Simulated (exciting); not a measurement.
# Ti2O (P-3m1) in exciting: reference runs

How does Ti2O come out in PBE? The cell is run as given.

Program: exciting sodium. These are calculated values, not measurements. Logs are shortened: lines on timing, memory, paths and dates and some standing lists are left out, and cuts for length are marked.

### Step 1. Starting point

Symmetry: P-3m1, No. 164, trigonal system. The conventional cell has a = 2.919 Å, b = 2.919 Å, c = 4.713 Å, α = 90.00°, β = 90.00°, γ = 120.00°. Ti (site symmetry 3m) is surrounded by 3 O at 2.14 Å. Around O (site symmetry -3m) lie 6 Ti at 2.14 Å.

### Step 2. Single point, PBE

File input.xml:

```xml
<input>
  <title>Ti2O</title>
  <structure speciespath="./" tshift="false">
    <crystal scale="1">
      <basevect>5.516866448232 0.000000000000 0.000000000000</basevect>
      <basevect>-2.758433224116 4.777746493440 0.000000000000</basevect>
      <basevect>0.000000000000 0.000000000000 8.906279225361</basevect>
    </crystal>
    <species speciesfile="Ti.xml" rmt="2">
      <atom coord="0.333333333300 0.666666666700 0.721260000000"/>
      <atom coord="0.666666666700 0.333333333300 0.278740000000"/>
    </species>
    <species speciesfile="O.xml" rmt="1.45">
      <atom coord="0.000000000000 0.000000000000 0.000000000000"/>
    </species>
  </structure>
  <groundstate do="fromscratch" ngridk="10 10 6" rgkmax="7.5" gmaxvr="14" lmaxapw="10" lmaxmat="10" lmaxvr="8" xctype="GGA_PBE" stype="Fermi Dirac" swidth="0.00183747" nempty="20" ValenceRelativity="iora*" epsengy="1e-05" epspot="1e-05" maxscl="60" tforce="true" outputlevel="normal"/>
</input>
```

Potentials or basis: all-electron LAPW+lo, shipped species files, valence relativity iora*.

The run is started by

```console
$ OMP_NUM_THREADS=1 exciting_smp
```

INFO.OUT:

```text
================================================================================
EXCITING SODIUM started
All units are atomic (Hartree, Bohr, etc.)
================================================================================

********************************************************************************
* Ground-state run starting from atomic densities                              *
********************************************************************************

++++++++++++++++++++++++++++++++++++++++++++++++++++++++++++++++++++++++++++++++
+ Starting initialization                                                      +
++++++++++++++++++++++++++++++++++++++++++++++++++++++++++++++++++++++++++++++++

 Lattice vectors (cartesian) :
      5.5168664482      0.0000000000      0.0000000000
     -2.7584332241      4.7777464934      0.0000000000
      0.0000000000      0.0000000000      8.9062792254

 Reciprocal lattice vectors (cartesian) :
      1.1389047326      0.6575469540     -0.0000000000
      0.0000000000      1.3150939079      0.0000000000
      0.0000000000     -0.0000000000      0.7054781406

 Unit cell volume                           :     234.7533940285
 Brillouin zone volume                      :       1.0566416493

 Species :    1 (Ti)
     parameters loaded from                 :    Ti.xml
     name                                   :    titanium
     nuclear charge                         :     -22.00000000
     electronic charge                      :      22.00000000
     atomic mass                            :   87256.20311000
     muffin-tin radius                      :       2.00000000
     # of radial points in muffin-tin       :     350

     atomic positions (lattice) :
       1 :   0.33333333  0.66666667  0.72126000
       2 :   0.66666667  0.33333333  0.27874000

 Species :    2 (O)
     parameters loaded from                 :    O.xml
     name                                   :    oxygen
     nuclear charge                         :      -8.00000000
     electronic charge                      :       8.00000000
     atomic mass                            :   29165.12203000
     muffin-tin radius                      :       1.45000000
     # of radial points in muffin-tin       :     250

     atomic positions (lattice) :
       1 :   0.00000000  0.00000000  0.00000000

 Total number of atoms per unit cell        :       3

 Spin treatment                             :    spin-unpolarised

 Number of Bravais lattice symmetries       :      24
 Number of crystal symmetries               :      12

 k-point grid                               :      10   10    6
 Total number of k-points                   :      72
 k-point set is reduced with crystal symmetries

 R^MT_min * |G+k|_max (rgkmax)              :       7.50000000
 Species with R^MT_min                      :       2 (O)
 Maximum |G+k| for APW functions            :       5.17241379
 Maximum |G| for potential and density      :      14.00000000

 G-vector grid sizes                        :      25    25    40
 Total number of G-vectors                  :   10863

 Maximum angular momentum used for
     APW functions                          :      10
     computing H and O matrix elements      :      10
     potential and density                  :       8
     inner part of muffin-tin               :       2

 Total nuclear charge                       :     -52.00000000
 Total electronic charge                    :      52.00000000
 Total core charge                          :      22.00000000
 Total valence charge                       :      30.00000000

 Number of empty states                     :      20
 Total number of valence states             :      36

 Maximum Hamiltonian size                   :     601
 Maximum number of plane-waves              :     571
 Total number of local-orbitals             :      30

 Exchange-correlation type                  :      20
     Perdew-Burke-Ernzerhof, Phys. Rev. Lett. 77, 3865 (1996)
     Generalised gradient approximation (GGA)

 Smearing scheme                            :    Fermi-Dirac
 Smearing width                             :       0.00183747

 Using multisecant Broyden potential mixing

++++++++++++++++++++++++++++++++++++++++++++++++++++++++++++++++++++++++++++++++
+ Ending initialization                                                        +
++++++++++++++++++++++++++++++++++++++++++++++++++++++++++++++++++++++++++++++++

********************************************************************************
* Groundstate module started                                                   *
********************************************************************************
 Output level for this task is set to normal

++++++++++++++++++++++++++++++++++++++++++++++++++++++++++++++++++++++++++++++++
+ Self-consistent loop started                                                 +
++++++++++++++++++++++++++++++++++++++++++++++++++++++++++++++++++++++++++++++++
 Density and potential initialised from atomic data

++++++++++++++++++++++++++++++++++++++++++++++++++++++++++++++++++++++++++++++++
+ SCF iteration number :    1                                                  +
++++++++++++++++++++++++++++++++++++++++++++++++++++++++++++++++++++++++++++++++
 Total energy                               :     -1779.69780496
 _______________________________________________________________
 Fermi energy                               :         0.43904236
 Kinetic energy                             :      1801.43283446
 Coulomb energy                             :     -3488.13352104
 Exchange energy                            :       -90.78791511
 Correlation energy                         :        -2.20920327

 DOS at Fermi energy (states/Ha/cell)       :        16.14653940

 Electron charges :
     core                                   :        22.00000000
     core leakage                           :         0.00000079
     valence                                :        30.00000000
     interstitial                           :         6.20664346
     charge in muffin-tin spheres :
                  atom     1    Ti          :        19.33677404
                  atom     2    Ti          :        19.33677404
                  atom     3     O          :         7.11980847
     total charge in muffin-tins            :        45.79335654
     total charge                           :        52.00000000

++++++++++++++++++++++++++++++++++++++++++++++++++++++++++++++++++++++++++++++++
+ SCF iteration number :    2                                                  +
++++++++++++++++++++++++++++++++++++++++++++++++++++++++++++++++++++++++++++++++
 Total energy                               :     -1782.76368368
 _______________________________________________________________
 Fermi energy                               :         0.42851712
 Kinetic energy                             :      1799.41742575
 Coulomb energy                             :     -3489.16711488
 Exchange energy                            :       -90.79952688
 Correlation energy                         :        -2.21446768
[... 481 lines left out ...]
 DOS at Fermi energy (states/Ha/cell)       :        23.44810228

 Electron charges :
     core                                   :        22.00000000
     core leakage                           :         0.00000081
     valence                                :        30.00000000
     interstitial                           :         6.15253204
     charge in muffin-tin spheres :
                  atom     1    Ti          :        19.56505110
                  atom     2    Ti          :        19.56505110
                  atom     3     O          :         6.71736575
     total charge in muffin-tins            :        45.84746796
     total charge                           :        52.00000000

 RMS change in effective potential (target) :  0.858650E-07  ( 0.100000E-04)
 Absolute change in total energy   (target) :  0.424962E-05  ( 0.100000E-04)
 Charge distance                   (target) :  0.147239E-07  ( 0.100000E-04)
 Abs. change in max-nonIBS-force   (target) :  0.653123E-06  ( 0.500000E-04)

++++++++++++++++++++++++++++++++++++++++++++++++++++++++++++++++++++++++++++++++
| Convergency criteria checked for the last 2 iterations                       +
| Convergence targets achieved. Performing final SCF iteration                 +
++++++++++++++++++++++++++++++++++++++++++++++++++++++++++++++++++++++++++++++++
 Total energy                               :     -1783.01555750
 _______________________________________________________________
 Fermi energy                               :         0.43794833
 Kinetic energy                             :      1799.33079179
 Coulomb energy                             :     -3489.29238887
 Exchange energy                            :       -90.83876655
 Correlation energy                         :        -2.21519387

 DOS at Fermi energy (states/Ha/cell)       :        23.44807650

 Electron charges :
     core                                   :        22.00000000
     core leakage                           :         0.00000081
     valence                                :        30.00000000
     interstitial                           :         6.15253190
     charge in muffin-tin spheres :
                  atom     1    Ti          :        19.56505117
                  atom     2    Ti          :        19.56505117
                  atom     3     O          :         6.71736576
     total charge in muffin-tins            :        45.84746810
     total charge                           :        52.00000000

++++++++++++++++++++++++++++++++++++++++++++++++++++++++++++++++++++++++++++++++
+ Self-consistent loop stopped                                                 +
++++++++++++++++++++++++++++++++++++++++++++++++++++++++++++++++++++++++++++++++
 STATE.OUT is written

--------------------------------------------------------------------------------
- Writing atomic positions and forces                                          -
--------------------------------------------------------------------------------

 Atomic positions (lattice) :
 atom     1  Ti  :     0.33333333    0.66666667    0.72126000
 atom     2  Ti  :     0.66666667    0.33333333    0.27874000
 atom     3   O  :     0.00000000    0.00000000    0.00000000

 Total atomic forces including IBS (cartesian) :
 atom     1  Ti  :    -0.00000000   -0.00000000    0.02142562
 atom     2  Ti  :     0.00000000    0.00000000   -0.02142562
 atom     3   O  :     0.00000000    0.00000000    0.00000000

 Atomic force components including IBS (cartesian) :
 atom     1  Ti  :     0.00000000   -0.00000000    0.10984958   HF force
                 :    -0.00000000    0.00000000   -0.09476541   core correction
                 :     0.00000000   -0.00000000    0.00634145   IBS correction
 atom     2  Ti  :    -0.00000000    0.00000000   -0.10984958   HF force
                 :     0.00000000   -0.00000000    0.09476541   core correction
                 :     0.00000000    0.00000000   -0.00634145   IBS correction
 atom     3   O  :     0.00000000    0.00000000   -0.00000000   HF force
                 :     0.00000000    0.00000000   -0.00000000   core correction
                 :    -0.00000000    0.00000000    0.00000000   IBS correction

********************************************************************************
* Groundstate module stopped                                                   *
********************************************************************************

--------------------------------------------------------------------------------
- CAUTION! Warnings have been written in file WARNING.OUT !                    -
--------------------------------------------------------------------------------
================================================================================
| EXCITING SODIUM stopped                                                      =
================================================================================
```

Run time: 13 min. Hardware: 1 thread of Arm Neoverse V1, shared host; peak memory 0.16 GiB.

What came out:

| Item | Value |
| --- | --- |
| Free energy | -48518.3322 eV |
| Largest force | 1.102 eV/Å |
| Band gap on the k mesh | none (metal or under the smearing width) |
| All electrons inside the program's atomic spheres | Ti 19.57; O 6.72 (radii Ti 2.0, O 1.45 bohr) |

Forces on the atoms (eV/Å):
```
Ti   0.000  0.000  1.102
Ti   0.000  0.000 -1.102
O    0.000  0.000  0.000
```

Levels at points of the mesh, in eV from the Fermi level:
```
           k point  band 11  band 12  band 13  band 14  band 15  band 16  band 17  band 18  band 19  band 20
(0.00, 0.00, 0.00)    -5.76    -5.76    -3.71    -0.44     0.38     0.46     0.46     0.94     0.94     1.38
(0.50, 0.00, 0.00)    -6.92    -6.29    -2.82    -1.39    -0.47     1.25     1.69     2.99     3.08     3.13
(0.00, 0.00, 0.50)    -5.85    -5.85    -2.01    -1.60     0.10     0.10     1.42     1.98     1.98     2.35
(0.50, 0.00, 0.50)    -6.94    -6.18    -1.60    -1.42    -0.64    -0.40     0.82     2.96     3.08     3.24
```

Caveat: the log's total energy holds no entropy term; the free energy is that total less TS from the occupations; semilocal functionals often make such compounds metallic where correlation or magnetic order opens a gap, which also shifts bond lengths; forces of over 1 eV/Å show positions far from the minimum, so gaps and moduli don't describe the material at rest.
